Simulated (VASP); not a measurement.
Here is a VASP 6.6.1 calculation.

File INCAR:

```
SYSTEM = HfB
PREC = Accurate
ENCUT = 600
EDIFF = 1E-6
ISMEAR = 0
SIGMA = 0.05
LREAL = .FALSE.
LASPH = .TRUE.
NELM = 80
ALGO = Normal
ISIF = 3
LWAVE = .FALSE.
LCHARG = .FALSE.
METAGGA = R2SCAN
LMIXTAU = .TRUE.
IBRION = 2
NSW = 40
EDIFFG = -0.02
```

The input KPOINTS:

```
regular mesh
0
G
  7 6 5
  0 0 0
```

The input POSCAR:

```
HfB
1.0
    0.1738866500     -2.3069041600     -1.9678743700
    0.0400452700      2.4546596500     -2.1156298600
    5.0149319600     -0.1338413900     -0.2139319200
Hf B
2 2
Direct
    0.4994654700      0.5020282100      0.9976767400
    0.0043105800      0.9961713500      0.5003614200
    0.4955314000      0.5016257400      0.5023641800
    0.0006925600      0.0001746900      0.9995976500
```

Potentials or basis: VASP PAW PBE potentials, release 64 (Hf_pv, B).

The run is started by

```sh
$ cat potpaw_PBE.64/Hf_pv/POTCAR potpaw_PBE.64/B/POTCAR > POTCAR
$ mpirun -np 1 vasp_std > vasp.out
```

(1) What does it give for the space group after relaxing (to 0.05 Å)?

(2) Predict the relaxed cell.

(3) Estimate the relaxed volume.

(4) Estimate the band gap on the k mesh.

Answers

(1) Fm-3m (No. 225).

(2) a = 3.404 Å, b = 3.426 Å, c = 4.811 Å, α = 90.00°, β = 90.00°, γ = 89.99°.

(3) 14.02 Å³/atom.

(4) none (metal or under the smearing width).

Caveat: the volume moved by over 15 % at a fixed basis, so the end points are rough; the PAW data sets were made with another functional, which shifts forces and pressure a little.

Run time: the r2SCAN cell relaxation behind this (4 atoms in its input) needed 43 min of wall time on one MPI rank of Intel Xeon Platinum 8259CL (Skylake/Cascade Lake). The host was shared with other jobs.
